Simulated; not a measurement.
# KCl with sulfur replacing Cl: field gradients at two levels of theory

Cell: a supercell of KCl (rock salt type, Fm-3m) built from a COD entry, with the ions relaxed around the defect (PBE).

Space group Fm-3m (No. 225); a = 18.8788 Å.

| site | Wyckoff | site symmetry | x | y | z |
| --- | --- | --- | --- | --- | --- |
| K1 | 32f | .3m | 0.3343 | 0.8343 | 0.8343 |
| K2 | 24e | 4m.m | 0.5000 | 0.0000 | 0.8400 |
| K6 | 48h | m.m2 | 0.8337 | 0.1663 | 0.0000 |
| K27 | 4a | m-3m | 0.0000 | 0.5000 | 0.5000 |
| S | 4b | m-3m | 0.5000 | 0.0000 | 0.0000 |
| Cl29 | 48i | m.m2 | 0.6694 | 0.1694 | 0.0000 |
| Cl32 | 32f | .3m | 0.8332 | 0.1668 | 0.1668 |
| Cl42 | 24e | 4m.m | 0.0000 | 0.5000 | 0.3334 |

One atom of each set is listed; the run and its k-mesh use a cell of 54 atoms with edges of 13.35, 13.35, 13.35 Å.

First run. Method: Kohn–Sham DFT, PBE, plane waves and PAW, scalar-relativistic, 420 eV cutoff, Γ-centred 2×2×2 k-points, Fermi–Dirac smearing 0.01 eV, cell charge -1.

| site | V_zz (10²¹ V/m²) | η |
| --- | --- | --- |
| K1 | 0.10 | 0.00 |
| K2 | -1.86 | 0.00 |
| K6 | 0.27 | 0.47 |
| S | 0.00 | – |
| Cl29 | -0.54 | 0.51 |
| Cl32 | 0.13 | 0.00 |
| Cl42 | -0.092 | 0.00 |

Second run. The same atoms and settings, except that the functional is r2SCAN and the cutoff is 500 eV.

**Question.** What does the second run give?

**Answer.** 

```tsv
site	V_zz	η	change of V_zz
K1	0.11	0.00	+0.01
K2	-1.97	0.00	-0.11
K6	0.28	0.46	+0.01
S	0.00	–	0.00
Cl29	-0.56	0.38	-0.02
Cl32	0.13	0.00	0.00
Cl42	-0.035	0.00	+0.06
```

The largest change of V_zz is on K2, from -1.86 to -1.97. In per cent, |V_zz| changes by +6 on K, +3 on Cl (all sites that start above 0.5). Other sites without a gradient aren't listed.

The defect repeats with the cell of 54 atoms, so it feels its images: sites between two images don't show the values beside a lone defect, and zeros or small values of η there can come from the images' arrangement. The relaxation keeps the site symmetry m-3m of the start, so the impurity can't leave its site; a start off the site could end lower. A uniform background compensates the cell's charge.

Cost: of two timed runs behind this (inputs of 54 atoms), the shorter needed 87 s of wall time and the longer 91 s, on 4 threads of Arm Neoverse V2. Launch command: `dft run input.yaml --threads 4 --pin off --max-ram 8192MiB --backend cpu --events-out ev --progress --plain --runs-dir out`. The hosts were shared with other jobs. The program was a development build.
